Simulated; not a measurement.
**Sn on a Hf site in HfO2**

All numbers are calculated (PBEsol, no spin polarisation, no spin-orbit coupling; PAW set soft_2, 420 eV, k-mesh 2×2×2 shifted by half a step), not measured.

The relaxed host crystal (Kohn–Sham gap 3.97 eV):

```cif
data_structure
_symmetry_space_group_name_H-M 'P 1'
_symmetry_Int_Tables_number 1
_cell_length_a 5.0957
_cell_length_b 5.1771
_cell_length_c 5.2706
_cell_angle_alpha 90.000
_cell_angle_beta 99.615
_cell_angle_gamma 90.000
_cell_volume 137.09
loop_
_atom_site_label
_atom_site_type_symbol
_atom_site_fract_x
_atom_site_fract_y
_atom_site_fract_z
_atom_site_occupancy
Hf1 Hf 0.27715 0.45705 0.70818 1
Hf2 Hf 0.72285 0.95705 0.79182 1
Hf3 Hf 0.72285 0.54295 0.29182 1
Hf4 Hf 0.27715 0.04295 0.20818 1
O1 O 0.44713 0.74182 0.97999 1
O2 O 0.55287 0.24182 0.52001 1
O3 O 0.55287 0.25818 0.02001 1
O4 O 0.44713 0.75818 0.47999 1
O5 O 0.07123 0.33734 0.34088 1
O6 O 0.92877 0.83734 0.15912 1
O7 O 0.92877 0.66266 0.65912 1
O8 O 0.07123 0.16266 0.84088 1
```

Supercell of 24 atoms, rows of the matrix [[-1,0,-1],[1,1,0],[1,-1,0]] times the cell vectors; Sn on a Hf site at (0.277, 0.457, 0.708) in fractions of the cell above. Atoms are relaxed at the host's cell. The cell loses 1 of its 8 Hf, so this is a heavily doped crystal.

Distances from the Sn atom (Å), by shell of the perfect crystal:

| shell | perfect crystal | relaxed, charge 0 |
| --- | --- | --- |
| 2 O | 2.04 | 2.05 (2.04 to 2.05) |
| 3 O | 2.14 (2.13 to 2.16) | 2.13 (2.11 to 2.15) |
| 2 O | 2.23 | 2.26 (2.20 to 2.32) |

| charge | gap of the cell on the mesh (eV) | carriers |
| --- | --- | --- |
| 0 | 3.71 | none in the bands |

On this mesh the host's own supercell has a gap of 4.31 eV.

Formation energy of the neutral defect: 5.98 eV, taking atoms from and to the elements' standard states (no corrections for gases), so it belongs to those chemical potentials alone.

Caveats: semilocal functionals make gaps too small, which shifts levels too; small supercell, so energies and levels can be off by tenths of an eV; only one start was made, so other minima are possible.

Tin replaces hafnium as an isovalent cation: the neutral cell keeps a gap and has no carriers in its bands, as expected for Sn(IV) with an empty 5s shell. The similar ionic sizes explain why the shorter Sn–O distances hardly change. The outermost pair, however, splits to 2.20 and 2.32 Å, which suggests a slight move towards the sixfold coordination that Sn(IV) prefers in its own oxide.

The gap narrows from 4.31 to 3.71 eV on the same mesh. The likely reason is an empty antibonding state of Sn 5s and O 2p character below the Hf 5d conduction states, since Sn 5s lies deeper in energy than Hf 5d.

The large positive formation energy mainly reflects the exchange of elemental tin for elemental hafnium, which binds oxygen far more strongly. It is therefore no measure of solubility against SnO2, where the cost should be much lower. Whether the Sn-derived state can trap electrons, reducing tin towards Sn(II), would need negatively charged cells.

Cost: 4 of the runs behind this (inputs of 12 to 24 atoms) needed 3.6 to 44 s of wall time each, on 8 threads of Arm Neoverse V1. For example: PBEsol single point (24 atoms), 3.6 s; PBEsol relaxation (24 atoms), 34 s; PBEsol cell relaxation (12 atoms), 44 s. Launch command: `dft run input.yaml --threads 8 --pin off --max-ram 16384MiB --backend cpu --events-out ev --progress --plain --runs-dir out`. This isn't a like-for-like benchmark. The machines were shared, so the times are rough. The program was a development build.
